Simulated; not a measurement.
## Calculated with an electronic-structure code: TaGa3, settings compared

Launch command:

```bash
dft run input.yaml --threads 1 --pin off --max-ram 2560MiB --backend cpu --events-out ev --progress --plain --runs-dir out
```

Input:

```yaml
crystal:
  lattice:
    - [0.0, 3.77917, 0.0]
    - [3.77917, 0.0, 0.0]
    - [1.889585, 1.889585, -4.457227]
  atoms:
    - { symbol: Ga, position: [0.5, 0.5, 0.0] }
    - { symbol: Ta, position: [0.0, 0.0, 0.0] }
    - { symbol: Ga, position: [0.75, 0.25, 0.5] }
    - { symbol: Ga, position: [0.25, 0.75, 0.5] }
  symmetry: { tolerance: 0.0003 }
kpoints:
  mp_grid: { grid: [5, 5, 5], shift: [0, 0, 0] }
magnetization:
  spin_polarized: false
scf:
  occupations: { method: gaussian, width: 0.0106 }
hamiltonian:
  pseudopotentials: { kind: paw }
  xc: pbe
basis:
  ecutwfc: 420
output:
  forces: true
  stress: true
  eigenvalues: true
  write_density: true
  write_potential: true
  elf: true
  volumetric_format: npy
```

Origin of the cell: a database entry, scaled a little.

Output of this run (shortened):

```
SCF iter   1: F=—  HF=-21281.928038 eV  Δρ=2.60e-3  dr2=5.67e-3
SCF iter   2: F=—  HF=-21281.928151 eV  Δρ=1.11e-3  dr2=3.28e-4  defer=25
SCF iter   3: F=—  HF=-21281.928257 eV  Δρ=3.94e-4  dr2=5.07e-5  defer=25
SCF iter   4: F=—  HF=-21281.928271 eV  Δρ=1.38e-4  dr2=3.60e-6  defer=25
SCF iter   5: F=-21281.928276 eV  HF=-21281.928276 eV  Δρ=1.83e-5  dr2=8.08e-8  defer=25
SCF iter   6: F=-21281.928276 eV  HF=-21281.928276 eV  Δρ=6.74e-6  dr2=1.36e-8
SCF 1 converged in 6 iterations: F = -21281.928276 eV  dr2 = 1.36e-8
SCF converged after 6 iterations
Free energy (F): -21281.928276 eV
Harris-Foulkes:  -21281.928276 eV  (|F-HF|=2.25e-8)
Internal energy: -21281.928276 eV  (E = F + TS)
E sigma→0 (E₀):  -21281.928276 eV
Fermi energy:    15.076149 eV
--- Per-component energies (eV) ---
  E_band       = -88.540553
  E_kinetic    = 716.775402
  E_local      = -5456.782218  (includes V_loc(G=0)·N_el)
  E_nonlocal   = 1285.524865
  E_hartree    = 2544.217967
  E_xc         = -428.550086
  E_vxc        = -381.843985  (∫ρ·V_xc dr)
  E_paw        = -14359.616449  (= ΣΔE_a)
  E_vpaw       = -1340.657093  (= ΣTr[D̂ρ^β])
  E_aug_tail   = -0.000193  (compensation charges beyond the density's cutoff)
  E_ewald      = -5583.497564
  E_smearing   = -0.000000  (= −TS)
  Σ components = -21281.928276   (vs F -21281.928276, Δ=0.00e0)
--- Forces (eV/Å), atoms counted from 1 ---
  atom   1  Ga     0.000000    -0.000000     0.000000
  atom   2  Ta    -0.000000     0.000000     0.000000
  atom   3  Ga     0.000000     0.000000    -0.000000
  atom   4  Ga     0.000000     0.000000     0.000000
  max |Σ_I F_I| component: 8.33e-17 eV/Å
--- Stress (GPa, compression-positive) ---
        3.568422       0.000000       0.000000
        0.000000       3.568422       0.000000
        0.000000       0.000000      -1.998635
  P = ⅓ Tr σ = 1.7127 GPa (17.127 kbar)
```

The same input was run again with these changes:

1. `magnetization` { spin_polarized: false } → { spin_polarized: true } (starts: small); `accuracy` default → low; typed moments: Ga1 0.2, Ta2 0.2, Ga3 0.2, Ga4 0.2
2. `basis.ecutwfc` 420 → "51.4 Ry"
3. `scf.mixing.preconditioner` default → local_kerker; `basis.xc_grid` default → 2
4. `scf.mixing` default → { algorithm: anderson, beta: 0.95, ndim: 1, preconditioner: none }; `scf.max_iter` default → 60

```tsv
run	end	SCF iterations	P (GPa)	max force component (eV/Å)	gap on mesh (eV)	moment (μB)	ΔE(σ→0) (meV/atom)
base	converged	6	1.71	0.000	none	–	0
1	converged	11	1.71	0.000	none	0.00	0.00
2	converged	6	1.71	0.000	none	–	-1.47
3	converged	6	1.71	0.000	none	–	0.00
4	converged	49	1.71	0.000	none	–	0.00
```

Energies are compared only where functional, datasets, charge and starting cell are the same.

Caveats of the base run: no moments, though an odd count or open d shells may carry them; no spin-orbit coupling, though heavy elements are present; the k mesh is coarse if the cell is a metal.

Run 1: a starting moment was lost.

The base run took 2.3 s on 1 thread of Arm Neoverse V2, on a shared host, peak memory 0.34 GiB, from the program's own first density.
